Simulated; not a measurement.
**Na2PH11O8 — ²³Na NMR of the central transition**

Cell: a computed structure from the Materials Project (it need not be an observed phase), taken as it stands.

Space group Pmn2_1 (No. 31); a = 7.1734, b = 6.4387, c = 9.3105 Å.

| site | Wyckoff | site symmetry | x | y | z |
| --- | --- | --- | --- | --- | --- |
| Na1 | 2a | m.. | 0.5000 | 0.5024 | 0.1526 |
| Na3 | 2a | m.. | 0.5000 | 0.4608 | 0.7285 |
| H5 | 2a | m.. | 0.5000 | 0.8983 | 0.6475 |
| H7 | 4b | 1 | 0.7137 | 0.2179 | 0.3595 |
| H11 | 4b | 1 | 0.6659 | 0.4515 | 0.3945 |
| H15 | 4b | 1 | 0.8885 | 0.8137 | 0.4565 |
| H19 | 4b | 1 | 0.7086 | 0.8518 | 0.2518 |
| H23 | 4b | 1 | 0.7472 | 0.8661 | 0.0847 |
| P | 2a | m.. | 0.5000 | 0.8531 | 0.4980 |
| O29 | 2a | m.. | 0.5000 | 0.6155 | 0.4844 |
| O31 | 4b | 1 | 0.6795 | 0.9552 | 0.4370 |
| O35 | 4b | 1 | 0.7320 | 0.3614 | 0.3248 |
| O39 | 2a | m.. | 0.0000 | 0.7224 | 0.4597 |
| O41 | 4b | 1 | 0.7303 | 0.7673 | 0.1647 |

One atom of each set is listed.

Level of theory: DFT, r2SCAN, plane waves and PAW, scalar-relativistic, 500 eV cutoff, Γ-centred 3×3×3 k-points, Fermi–Dirac smearing 0.02 eV.

²³Na has I = 3/2 and Q = 104.0 mb (Pyykkö 2018); at 18.8 T its Larmor frequency is ν₀ = 211.9 MHz. Only the quadrupole interaction is simulated: positions count from each site's isotropic chemical shift, and J coupling is left out, as are shift anisotropy and dipolar coupling, which fast spinning averages.

Q: Give C_Q, η, the quadrupolar product P_Q = |C_Q|(1 + η²/3)^½, the second-order isotropic shift and the breadth of the pattern (fast magic-angle spinning) for each Na site.

A: 

```tsv
site	first shell	C_Q (MHz)	η	P_Q (MHz)	δ_QIS (ppm)	breadth (kHz)
Na1	5 O at 2.31–2.48 Å	-1.78	0.96	2.04	-2.31	1.08
Na3	6 O at 2.41–2.50 Å	1.30	0.56	1.36	-1.04	0.509
```

δ_QIS = −(ν_Q²/30ν₀²)[I(I+1) − 3/4](1 + η²/3) × 10⁶ ppm with ν_Q = 3|C_Q|/[2I(2I−1)]; it falls as 1/B₀² in ppm, and the breadth as 1/B₀ in kHz.

The largest force is 0.7 eV/Å, so the atoms aren't at the calculated equilibrium and relaxing them would move these values.

Run time: the run behind this (44 atoms in its input) took 1.7 min of wall time on one thread of Intel Xeon Platinum 8488C (Sapphire Rapids). Launch command: `dft run input.yaml --threads 1 --pin off --max-ram 2560MiB --backend cpu --events-out ev --progress --plain --runs-dir out`. The host was shared with other jobs. The program was a development build.
